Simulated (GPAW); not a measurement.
Runs of GPAW 26.7.0 on ScF3. It takes space group Pm-3m (No. 221, cubic). The conventional cell has a = 4.012 Å, b = 4.012 Å, c = 4.012 Å, α = 90.00°, β = 90.00°, γ = 90.00°. Sc (site symmetry m-3m) has 6 F at 2.01 Å as nearest neighbours. F (site symmetry 4/mmm) is surrounded by 2 Sc at 2.01 Å. 

```tsv
task	level	potentials or basis	U	cell	k mesh	cutoff (eV)	smearing	kernel	eta	response ecut	domega0	maxiter	other keys	mesh quality	gap on the mesh (eV)	pressure (GPa)
energy-loss spectrum	LDA+U	the program's PAW data sets (release 1.2.1) made for this functional, pw	Sc d U = 3.5 eV	atoms moved at random, drawn with an rms of 0.02 Å	6 × 6 × 6	550	fermi-dirac 0.001 eV	RPA	0.1 eV	50 eV	0.1 eV	150	-	coarse	7.30	-
optical spectrum	LDA+U	the program's PAW data sets (release 1.2.1) made for this functional, pw	Sc d U = 3.5 eV	atoms moved at random, drawn with an rms of 0.02 Å	6 × 6 × 6	550	fermi-dirac 0.001 eV	RPA	0.1 eV	60 eV	0.05 eV	150	-	not flagged	7.30	-
single point	PBEsol	PAW data sets generated in the run's folder for this functional, pw	-	volume scaled by 1.08	5 × 5 × 5	650	fermi-dirac 0.05 eV	-	-	-	-	80	-	not flagged	5.92	(a)
eps q	r2SCAN+U	GPAW PAW data sets (gpaw-data 1.2.1), pw	Sc d U = 8 eV	as given	6 × 6 × 6	650	fermi-dirac 0.001 eV	RPA	-	50 eV	-	150	-	not flagged	8.39	-
single point	r2SCAN+U	GPAW PAW data sets (gpaw-data 1.2.1), pw	Sc d U = 8 eV	as given	6 × 6 × 6	650	fermi-dirac 0.05 eV	-	-	-	-	80	-	not flagged	8.39	9.3
```

Alike in all rows: no spin polarisation.

Question: Estimate the missing entries.

Answer: (a) -5.9.

Caveats: some runs use coarse meshes; response on these states lacks terms of the Hamiltonian (some runs); an odd mesh through Γ misses points on the zone boundary, where band edges often lie (some runs); the cutoff is short for stress and forces, so pressures can be off by a GPa or more (some runs); the PAW data sets were made with another functional, which shifts forces and pressure a little (some runs); the highest transitions drop out of the frequency grid (some runs); the Lanczos chain is short for so many electrons, so humps in the spectrum may be artefacts (some runs); the long-wavelength limit can be off by several per cent where d states take part (some runs).

Runs at the PBE level aren't shown here.

Timing: 5 timed runs behind this (inputs of 4 atoms) needed 16 s to 14 min of wall time each (median 3.4 min), on one thread of various Arm Neoverse and Intel Xeon processors. For example: PBEsol single point, 16 s; r2SCAN+U single point, 40 s. The times give a sense of scale, and aren't a controlled comparison. The hosts were shared with other jobs, which can slow a run.
